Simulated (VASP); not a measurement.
Set up this calculation in VASP 6.6.1, as the native input.

```yaml
Task: density of states
Functional: PBEsol
Potentials_or_basis: VASP PAW PBE potentials, release 64 (Mo_sv, Se)
Cutoff: 520 eV
k_mesh: 9 × 9 × 2
Occupations: gaussian, width 0.02 eV
Spin: no spin polarisation
k_mesh_for_the_DOS: 14 × 14 × 3
Occupations_for_the_DOS: tetrahedron
Further_INCAR_settings: ALGO = Fast; EDIFF = 1e-07; NBANDS = 35
```

Slab: MoSe2, a slab with vacuum.

```
Mo Se
1.0
     3.32106    0.00000    0.00000
    -1.66053    2.87612    0.00000
     0.00000    0.00000   22.89381
Mo Se
2 4
Direct
  0.33333 0.66667 0.85196
  0.66667 0.33333 0.14804
  0.66667 0.33333 0.77976
  0.33333 0.66667 0.07576
  0.66667 0.33333 0.92424
  0.33333 0.66667 0.22024
```

The input as run:

POSCAR

```
MoSe2
1.0
    3.3210629485      0.0000000000      0.0000000000
   -1.6605314743      2.8761248810      0.0000000000
    0.0000000000      0.0000000000     22.8938069200
Mo Se
2 4
Direct
    0.3333333333      0.6666666667      0.8519634500
    0.6666666667      0.3333333333      0.1480365500
    0.6666666667      0.3333333333      0.7797620600
    0.3333333333      0.6666666667      0.0757608300
    0.6666666667      0.3333333333      0.9242391700
    0.3333333333      0.6666666667      0.2202379400
```

INCAR.step1

```
SYSTEM = MoSe2
PREC = Accurate
ENCUT = 520
EDIFF = 1E-7
ISMEAR = 0
SIGMA = 0.02
LREAL = .False.
LASPH = .True.
NELM = 60
ALGO = Fast
ISIF = 2
LWAVE = .False.
LCHARG = .True.
LMAXMIX = 4
GGA = PS
NBANDS = 35
```

KPOINTS.step1

```
regular mesh
0
Gamma
  9 9 2
  0 0 0
```

INCAR.step2

```
SYSTEM = MoSe2
PREC = Accurate
ENCUT = 520
EDIFF = 1E-7
ISMEAR = -5
SIGMA = 0.02
LREAL = .False.
LASPH = .True.
NELM = 60
ALGO = Fast
ISIF = 2
LWAVE = .False.
LCHARG = .False.
LMAXMIX = 4
GGA = PS
LORBIT = 10
NBANDS = 35
NEDOS = 2001
ICHARG = 11
```

KPOINTS.step2

```
regular mesh
0
Gamma
  14 14 3
  0 0 0
```

Potentials or basis: VASP PAW PBE potentials, release 64 (Mo_sv, Se).

Command:

```sh
$ cat potpaw_PBE.64/Mo_sv/POTCAR potpaw_PBE.64/Se/POTCAR > POTCAR
$ cp INCAR.step1 INCAR
$ cp KPOINTS.step1 KPOINTS
$ mpirun -np 1 vasp_std > vasp.out
$ cp INCAR.step2 INCAR
$ cp KPOINTS.step2 KPOINTS
$ mpirun -np 1 vasp_std > vasp.out
```

It gave:

The valence electrons inside the program's atomic spheres are Mo 12.40; Se 3.86.

Wall time 11 min on 1 thread of Intel(R) Xeon(R) Platinum 8488C (Sapphire Rapids), on a shared host, peak memory 0.61 GiB.
